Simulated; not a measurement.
**YMg: one input, then a changed one**

Structure from Materials Project entry mp-615 (possibly hypothetical), not relaxed further. The listed cell was then made from it by scaling, straining or moving an atom.

First run: DFT, r2SCAN, PAW with the program's default frozen-core files, scalar-relativistic.

Command: `dft run input.yaml --threads 1 --pin off --max-ram 2048MiB --backend cpu --events-out ev --progress --plain --runs-dir out` The run took 5.6 s on 1 thread of Arm Neoverse V2 (shared host).

```yaml
crystal:
  lattice:
    - [3.7571030486, 0.0, 0.0]
    - [0.0, 3.7571030486, 0.0]
    - [0.0, 0.0, 3.7571030486]
  atoms:
    - { symbol: "Y", position: [0.0, 0.0, 0.0] }
    - { symbol: Mg, position: [0.5, 0.5, 0.5] }
kpoints:
  mp_grid: { grid: [9, 9, 9] }
scf:
  occupations: { method: fermi_dirac, width: 0.08 }
hamiltonian:
  xc: r2scan
  pseudopotentials: { kind: paw }
output:
  forces: true
  stress: true
  eigenvalues: true
  efg: { contact_densities: true }
```

Result: converged; pressure 2.15 GPa; 6 SCF iterations.

Spin polarisation is left out, and whether a magnetic state lies lower isn't shown here.

A second input differs as follows:

```diff
@@ -11,4 +11,5 @@
 scf:
   occupations: { method: fermi_dirac, width: 0.08 }
+  max_iter: 75
 hamiltonian:
   xc: r2scan
@@ -19,3 +20,5 @@
   eigenvalues: true
   efg: { contact_densities: true }
+basis:
+  ecutrho_ratio: 2
```

Q: Does the change harm the result?

A: Not here: the run converged; energy at zero smearing -0.3 meV/atom from the first run; pressure 2.16 GPa; 6 SCF iterations, so the odd setting did no harm in this case.
